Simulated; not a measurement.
## Stationary points along a deformation path in InGaP2

These are results of an electronic-structure code, DFT r2SCAN, scalar-relativistic, plane waves, PAW, not measurements. Cutoff 500 eV, Γ-centred 12×12×12 k-points, Gaussian smearing of 0.05 eV. No spin polarisation. Energies are free energies at this smearing, counted from the undisturbed cell; pressure is positive in compression.

Zero of the scan (as given, not relaxed at this level; it stands at -1.9 GPa, and it needn't be the usual structure):

```
In Ga P
1.0
     2.02737    1.17050    6.63434
    -2.02737    1.17050    6.63434
     0.00000   -2.34101    6.63434
In Ga P
1 1 2
Direct
  0.50025 0.50025 0.50025
  0.00022 0.00022 0.00022
  0.11958 0.11958 0.11958
  0.62996 0.62996 0.62996
```

At fixed volume and fractional coordinates, lengths along (0.000, 0.000, 1.000) are scaled against those across it; ρ is that ratio over its starting value. V = 23.615 Å³/atom. Δσ is the stress along the axis less the mean stress across it (compression positive).

| ρ | ΔE (meV/atom) | Δσ (GPa) | space group |
| --- | --- | --- | --- |
| 0.800 | 435.5 | 43.78 | R3m |
| 0.850 | 218.5 | 29.40 | R3m |
| 0.920 | 53.6 | 13.55 | R3m |
| 0.960 | 12.5 | 6.28 | R3m |
| 1.000 | 0.0 | 0.05 | R3m |
| 1.050 | 15.9 | -6.52 | R3m |
| 1.100 | 58.5 | -12.00 | R3m |
| 1.200 | 198.7 | -20.41 | R3m |

Q: How does the stress give the slope of the energy, and where is the energy stationary?

A: Along the path d ln(length) is 2/3 d ln ρ on the axis and −1/3 d ln ρ across it, so dE/d ln ρ = −(2/3) V Δσ: the energy falls with ρ where Δσ is positive. Δσ vanishes or changes sign between ρ = 1.000 and 1.050, a minimum (near 1.00 by linear interpolation). Pairs of stationary points between two samples would go unseen, and could change a minimum read from distant neighbours into a maximum.

Q: Integrate that slope from ρ = 1 to 0.850 by the trapezoid rule.

A: With V/N in Å³ and 1 eV/Å³ = 160.2 GPa the slopes at ρ = 1.000, 0.960, 0.920, 0.850 are -5, -617, -1331, -2889 meV/atom per unit of ln ρ. The steps add 12.7 + 41.4 + 167.0 = 221.1 meV/atom, against 218.5 from the energies; the trapezoid rule misses the curvature of the slope within each step.

Forces appear on the atoms along this scan, and letting them relax would lower the energy and soften the response. The gap closes along the scan, which can put kinks into the curve.

Cost: 8 runs of about 15 core-minutes in all, on Arm Neoverse V1 (shared hosts).